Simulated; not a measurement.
**AgI (P4/nmm): bands and what follows from them**

Aim: the bands of AgI (P4/nmm) near the Fermi level, with what follows from them: effective masses.

Program: an electronic-structure code. Level of theory: DFT PBE with spin–orbit coupling, plane waves, PAW. These are calculated values, not measurements.

1 further run of the same task is left out (it didn't finish).

## Step 1: Starting point

Symmetry: P4/nmm, No. 129, tetragonal system. Conventional cell: a = 4.440 Å, b = 4.440 Å, c = 6.384 Å, α = 90.00°, β = 90.00°, γ = 90.00°. Ag (site symmetry -4m2) has 4 I at 2.90 Å and 4 Ag at 3.14 Å as nearest neighbours. I (site symmetry 4mm) is surrounded by 4 Ag at 2.90 Å.

As a file:

```
CELL_PARAMETERS angstrom
4.44020 0.00000 0.00000
0.00000 4.44020 0.00000
0.00000 0.00000 6.38377
ATOMIC_POSITIONS crystal
Ag 0.00000 0.00000 0.00000
Ag 0.50000 0.50000 0.00000
I 0.50000 0.00000 0.29118
I 0.00000 0.50000 0.70882
```

Origin of the cell: volume kept, shape and atoms relaxed. An earlier run on this cell at PBE, without spin–orbit coupling gave 1.32 GPa at 31.465 Å³/atom (8×8×6 mesh), gap on the mesh 1.36 eV.

## Step 2: Spin-orbit coupling: bands, spin texture

Contents of input.yaml:

```yaml
crystal:
  lattice:
    - [4.4402001391, 0.0, 0.0]
    - [0.0, 4.4402001391, 0.0]
    - [0.0, 0.0, 6.3837682761]
  atoms:
    - { symbol: Ag, position: [0.0, 0.0, 0.0] }
    - { symbol: Ag, position: [0.5, 0.5, 0.0] }
    - { symbol: I, position: [0.5, 0.0, 0.2911764319] }
    - { symbol: I, position: [0.0, 0.5, 0.7088235681] }
basis:
  ecutwfc: 420
  ecutrho_ratio: 4
kpoints:
  mp_grid: { grid: [6, 6, 4] }
  band_path:
    path:
      - [[0.0, 0.0, 0.0], [0.0, 0.5, 0.0], [0.5, 0.5, 0.0], [0.0, 0.0, 0.0], [0.0, 0.0, 0.5], [0.0, 0.5, 0.5], [0.5, 0.5, 0.5], [0.0, 0.0, 0.5]]
      - [[0.0, 0.5, 0.0], [0.0, 0.5, 0.5]]
      - [[0.5, 0.5, 0.0], [0.5, 0.5, 0.5]]
    npoints: 10
hamiltonian:
  xc: pbe
scf:
  occupations: { method: gaussian, width: 0.05 }
output:
  forces: true
  stress: true
  eigenvalues: true
  populations: true
  eigenstates:
    nscf_kmesh: { grid: [10, 10, 8] }
    de_dk: true
    e_range: [-2.5, 3.857339604809]
  write_density: true
  write_potential: true
  elf: true
  volumetric_format: npy
magnetization:
  noncollinear: true
  spin_orbit: true
```

Command:

```console
> dft run input.yaml --threads 8 --pin off --max-ram 15360MiB --backend cpu --events-out ev --progress --plain --runs-dir out
```

Standard output:

```text
Warning: RAYON_NUM_THREADS=8 ignored (pool sized by the plan → 8); use --threads N
Engine: dft, aarch64-unknown-linux-gnu
Pseudopotentials: kind: paw_fr
Pseudopotential: Ag, paw_fr, valence charge 19, recommended cutoff 420 eV (normal), Ag.paw#standard-fr
Pseudopotential: I, paw_fr, valence charge 17, recommended cutoff 420 eV (normal), I.paw#standard-fr
Functional definition: PBE
  parameter kappa = 0.804
  parameter beta = 0.06672455060314922
  exchange = pbe_x(kappa = kappa, mu = beta*pi^2/3)
  correlation = pbe_c(beta = beta)
non-collinear run that drives no moment, with spin-orbit: no starting moment large enough to seed its density (crystal.atoms[].spin), no starting occupations that ask for one, no magnetisation constraint and no magnetic field, so the semilocal B_xc is pinned to zero
Crystal: 4 atoms, lattice volume = 125.858 Å³
Basis set: ecut = 420 eV, 2477 PW (Γ), exchange–correlation on 60×60×90 points (8 copies of the dense FFT grid, shifted against one another)
Bands: 88, of which v1, the nominal top of the filled ones, is band 72 counted from 1 (71 counted from 0)
Symmetry: 16 space group operations + 16 with time reversal
Magnetic group: BNS 129.412 (UNI 1072), of the structure as read, at distance tolerance 5.0e-5 Å
k-points: 30 of 144
Projection manifold: j_resolved (fully-relativistic pseudo-atomic orbitals)
Non-local potential: Ag, projectors of the file, l = 0: 3, l = 1: 4, l = 2: 4, l = 3: 2
Non-local potential: I, projectors of the file, l = 0: 2, l = 1: 4, l = 2: 4, l = 3: 4
PAW form: soft (Blöchl's): semilocal exchange-correlation on the pseudo side does not see the compensation charge
PAW one-centre angular grid: Ag, 590 points (default); XC on 96 Gauss nodes
PAW one-centre angular grid: I, 590 points (default); XC on 96 Gauss nodes
Initial density: superposition of atomic densities (chi_scale 0.1, normalization cell, long waves kept (reshape's long-wave potential 0.13 eV rms))
Initial wavefunctions: pseudopotential atomic-orbital guess
Functional: x = pbe(κ = 0.804, μ = 0.2195149727645171), c = pbe(β = 0.06672455060314922)
SCF iter   1: F=—  HF=-30221.587139 eV  |F-HF|=—  |Δ(HF+E_count)|=         —  Δρ=5.56e-2  dr2=1.13e1  dr2_m=0.00e0 (ungated)  ethr=3.10e-3  |M|=0.00e0 ∫|m|=0.00e0 μB  |m|>n=0.0e0 m-floor=0.0e0 τ_xc=0.0e0  β_m=0.30  ⟨swp⟩=8.8  Hψ=6776  notcnv=0  defer=76
preconditioner: auto → Resta (q_TF=auto, 2.486 Å⁻¹)  ε∞=4.4  [insulator: Δε(μ)=0.635 eV  Ē_g=10.733 eV  σ=0.050 eV  W_gap=1.00  n_scr=36 (ndim 8)  ℏωp=19.9 eV  f_vac=0.139  D(μ)=0.00/eV (n_scr^D=0)  ε∞_Penn≈4.4]
spin=Noncollinear: Resta preconditioning applied to the charge; magnetization (m_x, m_y, m_z) channels mix plain (no charge-response kernel on spin).
SCF iter   2: F=—  HF=-30219.493483 eV  |F-HF|=—  |Δ(HF+E_count)|=    2.09e0  Δρ=2.63e-2  dr2=3.46e0  dr2_m=0.00e0 (ungated)  ethr=3.10e-3  |M|=0.00e0 ∫|m|=0.00e0 μB  |m|>n=0.0e0 m-floor=0.0e0 τ_xc=0.0e0  β_m=0.46  ⟨swp⟩=3.0  Hψ=2162  notcnv=0  defer=294
SCF iter   3: F=—  HF=-30218.654395 eV  |F-HF|=—  |Δ(HF+E_count)|=   8.39e-1  Δρ=6.99e-3  dr2=9.20e-2  dr2_m=0.00e0 (ungated)  ethr=3.10e-3  |M|=0.00e0 ∫|m|=0.00e0 μB  |m|>n=0.0e0 m-floor=0.0e0 τ_xc=0.0e0  β_m=0.59  ⟨swp⟩=3.5  Hψ=2050  notcnv=0  defer=292
SCF iter   4: F=—  HF=-30218.645917 eV  |F-HF|=—  |Δ(HF+E_count)|=   8.48e-3  Δρ=1.67e-3  dr2=6.01e-3  dr2_m=0.00e0 (ungated)  ethr=1.28e-4  |M|=0.00e0 ∫|m|=0.00e0 μB  |m|>n=0.0e0 m-floor=0.0e0 τ_xc=0.0e0  β_m=0.79  ⟨swp⟩=2.3  Hψ=2168  notcnv=0  defer=292
SCF iter   5: F=—  HF=-30218.647899 eV  |F-HF|=—  |Δ(HF+E_count)|=   1.98e-3  Δρ=5.87e-4  dr2=7.22e-4  dr2_m=0.00e0 (ungated)  ethr=8.35e-6  |M|=0.00e0 ∫|m|=0.00e0 μB  |m|>n=0.0e0 m-floor=0.0e0 τ_xc=0.0e0  β_m=0.89  ⟨swp⟩=2.0  Hψ=1710  notcnv=0  defer=292
SCF iter   6: F=—  HF=-30218.648330 eV  |F-HF|=—  |Δ(HF+E_count)|=   4.31e-4  Δρ=1.84e-4  dr2=6.60e-5  dr2_m=0.00e0 (ungated)  ethr=1.00e-6  |M|=0.00e0 ∫|m|=0.00e0 μB  |m|>n=0.0e0 m-floor=0.0e0 τ_xc=0.0e0  β_m=0.95  ⟨swp⟩=2.0  Hψ=1717  notcnv=0  defer=292
SCF iter   7: F=—  HF=-30218.648399 eV  |F-HF|=—  |Δ(HF+E_count)|=   6.89e-5  Δρ=6.67e-5  dr2=4.11e-6  dr2_m=0.00e0 (ungated)  ethr=9.17e-8  |M|=0.00e0 ∫|m|=0.00e0 μB  |m|>n=0.0e0 m-floor=0.0e0 τ_xc=0.0e0  β_m=0.89  ⟨swp⟩=2.0  Hψ=2021  notcnv=0  defer=292
SCF iter   8: F=—  HF=-30218.648372 eV  |F-HF|=—  |Δ(HF+E_count)|=   2.66e-5  Δρ=1.62e-5  dr2=3.33e-7  dr2_m=0.00e0 (ungated)  ethr=5.71e-9  |M|=0.00e0 ∫|m|=0.00e0 μB  |m|>n=0.0e0 m-floor=0.0e0 τ_xc=0.0e0  β_m=0.94  ⟨swp⟩=2.0  Hψ=2038  notcnv=0  defer=292
SCF iter   9: F=—  HF=-30218.648373 eV  |F-HF|=—  |Δ(HF+E_count)|=   1.03e-6  Δρ=3.89e-6  dr2=2.41e-8  dr2_m=0.00e0 (ungated)  ethr=4.62e-10  |M|=0.00e0 ∫|m|=0.00e0 μB  |m|>n=0.0e0 m-floor=0.0e0 τ_xc=0.0e0  β_m=0.97  ⟨swp⟩=3.0  Hψ=2451  notcnv=0  defer=292
SCF iter  10: F=—  HF=-30218.648373 eV  |F-HF|=—  |Δ(HF+E_count)|=   8.34e-8  Δρ=9.95e-7  dr2=2.06e-9  dr2_m=0.00e0 (ungated)  ethr=3.35e-11  |M|=0.00e0 ∫|m|=0.00e0 μB  |m|>n=0.0e0 m-floor=0.0e0 τ_xc=0.0e0  β_m=0.99  ⟨swp⟩=2.0  Hψ=1714  notcnv=0  defer=292
SCF iter  11: F=—  HF=-30218.648373 eV  |F-HF|=—  |Δ(HF+E_count)|=   6.03e-9  Δρ=3.96e-7  dr2=2.56e-10  dr2_m=0.00e0 (ungated)  ethr=2.86e-12  |M|=0.00e0 ∫|m|=0.00e0 μB  |m|>n=0.0e0 m-floor=0.0e0 τ_xc=0.0e0  β_m=0.98  ⟨swp⟩=2.0  Hψ=2014  notcnv=0  defer=292
SCF iter  12: F=—  HF=-30218.648373 eV  |F-HF|=—  |Δ(HF+E_count)|=  2.55e-10  Δρ=1.87e-7  dr2=5.48e-11  dr2_m=0.00e0 (ungated)  ethr=1.00e-12  |M|=0.00e0 ∫|m|=0.00e0 μB  |m|>n=0.0e0 m-floor=0.0e0 τ_xc=0.0e0  β_m=0.99  ⟨swp⟩=2.0  Hψ=2009  notcnv=0  defer=292
SCF iter  13: F=-30218.648373 eV  HF=-30218.648373 eV  |F-HF|=7.28e-12  |Δ(HF+E_count)|=  8.73e-11  Δρ=5.53e-8  dr2=4.59e-12  dr2_m=0.00e0 (ungated)  ethr=1.00e-12  |M|=0.00e0 ∫|m|=0.00e0 μB  |m|>n=0.0e0 m-floor=0.0e0 τ_xc=0.0e0  ⟨swp⟩=15.2  Hψ=8146  notcnv=0
SCF 1 converged in 13 iterations: F = -30218.648373 eV  dr2 = 4.59e-12
NSCF: frozen V_eff on 93 k-points
NSCF: frozen V_eff on 105 k-points
SCF converged after 13 iterations
Magnetization: |M| = 0.0000 μB,  M = (+0.0000, +0.0000, +0.0000) μB
Absolute magnetization: 0.0000 μB (∫|m|)
  site 0: m = (+0.0000, +0.0000, +0.0000) μB, |m| = 0.0000 μB  (R = 1.19 Å)
  site 1: m = (+0.0000, +0.0000, +0.0000) μB, |m| = 0.0000 μB  (R = 1.19 Å)
  site 2: m = (+0.0000, +0.0000, +0.0000) μB, |m| = 0.0000 μB  (R = 1.19 Å)
  site 3: m = (+0.0000, +0.0000, +0.0000) μB, |m| = 0.0000 μB  (R = 1.19 Å)
Free energy (F): -30218.648373 eV
Harris-Foulkes:  -30218.648373 eV  (|F-HF|=7.28e-12)
Internal energy: -30218.648373 eV  (E = F + TS)
E sigma→0 (E₀):  -30218.648373 eV
Fermi energy:    8.627070 eV
--- Per-component energies (eV) ---
  E_band       = -1488.803673
  E_kinetic    = 1433.884523
  E_local      = -11275.506277  (includes V_loc(G=0)·N_el)
  E_nonlocal   = -18.938242
  E_hartree    = 5378.520556
  E_xc         = -623.869370
  E_vxc        = -724.070063  (∫ρ·V_xc dr)
  E_paw        = -17450.184176  (= ΣΔE_a)
  E_vpaw       = -1661.215188  (= ΣTr[D̂ρ^β])
  E_aug_tail   = 0.000572  (compensation charges beyond the density's cutoff)
  E_ewald      = -7662.555960
  E_smearing   = -0.000000  (= −TS)
  E_closure    = -0.000000  (closes the sum)
  Σ components = -30218.648373   (vs F -30218.648373, Δ=0.00e0)
--- Forces (eV/Å), atoms counted from 1 ---
  atom   1  Ag     0.00000000     0.00000000    -0.00000000
  atom   2  Ag     0.00000000     0.00000000     0.00000000
  atom   3  I      0.00000000     0.00000000     0.02401507
  atom   4  I     -0.00000000     0.00000000    -0.02401507
  max |Σ_I F_I| component: 0.00e0 eV/Å
--- Stress (GPa, compression-positive) ---
        1.329543       0.000000       0.000000
        0.000000       1.329543       0.000000
        0.000000       0.000000       1.425948
  P = ⅓ Tr σ = 1.3617 GPa (13.617 kbar)
--- Band table (eV; the first three rows and the last of 30) ---
  k-point 0: bands = ["-82.8870", "-82.8870", "-82.8837", "-82.8837", "-49.9392", "-49.9392", "-49.9257", "-49.9257", "-44.8702", "-44.8702", "-44.8396", "-44.8396", "-44.8371", "-44.8371", "-44.8327", "-44.8327", "-37.8799", "-37.8799", "-37.8798", "-37.8798", "-37.8400", "-37.8400", "-37.8399", "-37.8399", "-36.1704", "-36.1704", "-36.1703", "-36.1703", "-36.1540", "-36.1540", "-36.1535", "-36.1535", "-36.1185", "-36.1185", "-36.1185", "-36.1185", "-4.9309", "-4.9309", "-4.3788", "-4.3788", "2.8328", "2.8328", "3.3871", "3.3871", "3.5196", "3.5196", "3.5330", "3.5330", "3.6334", "3.6334", "4.1065", "4.1065", "4.5646", "4.5646", "4.8965", "4.8965", "5.0330", "5.0330", "5.2007", "5.2007", "5.6375", "5.6375", "5.8316", "5.8316", "6.2838", "6.2838", "6.8348", "6.8348", "7.7363", "7.7363", "8.0838", "8.0838", "9.1703", "9.1703", "11.6934", "11.6934", "11.9972", "11.9972", "13.0000", "13.0000", "13.1593", "13.1593", "13.9584", "13.9584", "16.7225", "16.7225", "16.7997", "16.7997"]
  k-point 1: bands = ["-82.8870", "-82.8870", "-82.8837", "-82.8837", "-49.9392", "-49.9392", "-49.9257", "-49.9257", "-44.8702", "-44.8702", "-44.8396", "-44.8396", "-44.8371", "-44.8371", "-44.8327", "-44.8327", "-37.8800", "-37.8800", "-37.8798", "-37.8798", "-37.8400", "-37.8400", "-37.8398", "-37.8398", "-36.1704", "-36.1704", "-36.1703", "-36.1703", "-36.1540", "-36.1540", "-36.1535", "-36.1535", "-36.1186", "-36.1186", "-36.1184", "-36.1184", "-4.8602", "-4.8602", "-4.4613", "-4.4613", "2.9020", "2.9020", "3.3171", "3.3171", "3.4720", "3.4720", "3.4825", "3.4825", "3.6338", "3.6338", "4.1681", "4.1681", "4.5989", "4.5989", "4.8995", "4.8995", "5.0980", "5.0980", "5.2050", "5.2050", "5.6298", "5.6298", "5.9923", "5.9923", "6.4557", "6.4557", "6.5640", "6.5640", "7.4291", "7.4291", "7.8051", "7.8051", "9.9177", "9.9177", "11.8316", "11.8316", "12.0382", "12.0382", "13.2224", "13.2224", "13.4323", "13.4323", "13.4507", "13.4507", "15.2394", "15.2394", "17.3593", "17.3593"]
  k-point 2: bands = ["-82.8870", "-82.8870", "-82.8837", "-82.8837", "-49.9392", "-49.9392", "-49.9257", "-49.9257", "-44.8702", "-44.8702", "-44.8396", "-44.8396", "-44.8371", "-44.8371", "-44.8327", "-44.8327", "-37.8800", "-37.8800", "-37.8797", "-37.8797", "-37.8401", "-37.8401", "-37.8398", "-37.8398", "-36.1704", "-36.1704", "-36.1703", "-36.1703", "-36.1540", "-36.1540", "-36.1535", "-36.1535", "-36.1186", "-36.1186", "-36.1184", "-36.1184", "-4.7267", "-4.7267", "-4.6065", "-4.6065", "3.0172", "3.0172", "3.2010", "3.2010", "3.4223", "3.4223", "3.4485", "3.4485", "3.6340", "3.6340", "4.2179", "4.2179", "4.6293", "4.6293", "4.9024", "4.9024", "5.1692", "5.1692", "5.2089", "5.2089", "5.6177", "5.6177", "6.2358", "6.2358", "6.3293", "6.3293", "6.7349", "6.7349", "7.1072", "7.1072", "7.4295", "7.4295", "10.8755", "10.8755", "11.8447", "11.8447", "12.0890", "12.0890", "12.7346", "12.7346", "13.7353", "13.7353", "13.7620", "13.7620", "14.2245", "14.2245", "16.6332", "16.6332"]
  k-point 29: bands = ["-82.8853", "-82.8853", "-82.8853", "-82.8853", "-49.9325", "-49.9325", "-49.9325", "-49.9325", "-44.8593", "-44.8593", "-44.8593", "-44.8593", "-44.8307", "-44.8307", "-44.8307", "-44.8307", "-37.8798", "-37.8798", "-37.8798", "-37.8798", "-37.8399", "-37.8399", "-37.8399", "-37.8399", "-36.1703", "-36.1703", "-36.1703", "-36.1703", "-36.1538", "-36.1538", "-36.1538", "-36.1538", "-36.1183", "-36.1183", "-36.1183", "-36.1183", "-4.4060", "-4.4060", "-4.4060", "-4.4060", "3.3130", "3.3130", "3.3130", "3.3130", "3.8086", "3.8086", "3.8086", "3.8086", "4.0376", "4.0376", "4.0376", "4.0376", "4.3523", "4.3523", "4.3523", "4.3523", "4.9821", "4.9821", "4.9821", "4.9821", "5.2206", "5.2206", "5.2206", "5.2206", "5.6777", "5.6777", "5.6777", "5.6777", "6.3077", "6.3077", "6.3077", "6.3077", "12.2418", "12.2418", "12.2418", "12.2418", "12.6401", "12.6401", "12.6401", "12.6401", "14.5786", "14.5786", "14.5786", "14.5786", "14.7886", "14.7886", "14.7886", "14.7886"]
--- Löwdin populations: 4 sites ---
  site symbol       q [e]
     0     Ag     18.5574
     1     Ag     18.5574
     2      I     17.2974
     3      I     17.2974
  spilling = 0.004036 (of n_electrons = 72.000000)
--- Fermi surface from the table of eigenstates not read: on its mesh, or on one of the eight of every second point, the electrons fill whole bands (an insulator's do; a metal wants a denser output.eigenstates.nscf_kmesh) ---
```

Run time: 95 s. Hardware: 8 threads of Arm Neoverse V1, shared host; peak memory 2.2 GiB.

Result: volume 31.465 Å³/atom, pressure 1.36 GPa, mesh gap 1.09 eV.

Band energies at the corners of the path (eV from the valence-band top), the four nearest on each side:

| point | filled | empty |
| --- | --- | --- |
| Γ | -0.35 -0.35 0.00 0.00 | 1.09 1.09 3.61 3.61 |
| X | -0.90 -0.90 -0.90 -0.90 | 3.36 3.36 3.36 3.36 |
| M | -1.94 -1.94 -1.94 -1.94 | 2.92 2.92 2.92 2.92 |
| Z | -0.98 -0.98 -0.65 -0.65 | 2.79 2.79 3.76 3.76 |
| R | -0.70 -0.70 -0.70 -0.70 | 2.19 2.19 2.19 2.19 |
| A | -1.78 -1.78 -1.78 -1.78 | 4.16 4.16 4.16 4.16 |

Highest filled and lowest empty level along the path:

| distance (1/Å) | highest filled (eV) | lowest empty (eV) |
| --- | --- | --- |
| 0.00 | 0.00 | 1.09 |
| 0.21 | -0.21 | 1.67 |
| 0.42 | -0.45 | 2.52 |
| 0.64 | -0.78 | 3.21 |
| 0.85 | -1.02 | 3.31 |
| 1.06 | -1.46 | 3.10 |
| 1.27 | -1.78 | 2.88 |
| 1.52 | -1.82 | 2.85 |
| 1.82 | -1.22 | 2.86 |
| 2.12 | -0.50 | 2.07 |
| 2.42 | 0.00 | 1.09 |
| 2.56 | -0.11 | 1.40 |
| 2.71 | -0.38 | 2.08 |
| 2.86 | -0.63 | 2.72 |
| 3.05 | -0.67 | 2.76 |
| 3.26 | -0.69 | 2.55 |
| 3.47 | -0.67 | 2.24 |
| 3.69 | -0.63 | 2.21 |
| 3.90 | -0.83 | 2.81 |
| 4.11 | -1.38 | 3.60 |
| 4.32 | -1.78 | 4.16 |
| 4.62 | -0.97 | 3.26 |
| 4.92 | -0.52 | 2.72 |
| 5.22 | -0.66 | 2.78 |
| 5.37 | -0.90 | 3.33 |
| 5.52 | -0.87 | 2.91 |
| 5.67 | -0.78 | 2.41 |
| 5.82 | -0.70 | 2.19 |
| 5.91 | -1.90 | 3.01 |
| 6.06 | -1.83 | 3.44 |
| 6.21 | -1.78 | 3.99 |

Density in a lattice plane of the grid's cell (edges 4.44 and 6.38 Å, at 0.000 of the third edge), which holds Ag and I.

Ten even steps from '0' (0.01 e/Å³) to '9' (21.09 e/Å³):
```
6520000000000025
2100000000000001
0000000000000000
0000000000000000
0000000000000000
0000000000000000
0000000000000000
0000000000000000
0000000000000000
0000000000000000
0000000000000000
0000000010000000
0000001353100000
0000002686200000
0000001575100000
0000000121000000
0000000000000000
2100000000000001
6520000000000025
9730000000000037
```
Columns run along the first of these edges and rows up along the second, over one cell in 16 and 20 even steps from the bottom left corner. Atoms in the plane (fractional): Ag at (0.00, 0.00), I at (0.50, 0.29).

ELF in the same plane.

Ten even steps from ' ' (0.01) to '@' (0.87):
```
%%##**==::....      ....::==**##
**++==--::..          ..::--==++
----::::....          ....::::--
........                  ......
....                          ..
                                
                                
              ..::..            
        ..::==******==::..      
      ..==##%%%%@@%%%%##==..    
    ..==##%%%%%%%%%%%%%%##==..  
    --##%%%%##******##%%%%##--  
  ..==##%%##**--::--**##%%##==..
  ..==######==..++..==######==..
....--**####++::..::++####**--..
......==**##**++==++**##**==....
--::::..==**************==..::::
**++==::..--**********--..::==++
%%##**--....--======--....--**##
@@%%**==::..............::==**%%
```
Columns run along the first of these edges and rows up along the second, over one cell in 16 and 20 even steps from the bottom left corner. Atoms in the plane (fractional): Ag at (0.00, 0.00), I at (0.50, 0.29).

Both are smooth fields of the valence electrons: close to the nuclei they are not physical.

Maxima of ELF outside the ion cores: 0.79 beside I, off the lines to its neighbours, 1.3 Å from I.

(Part 1 of 2 ends here.)
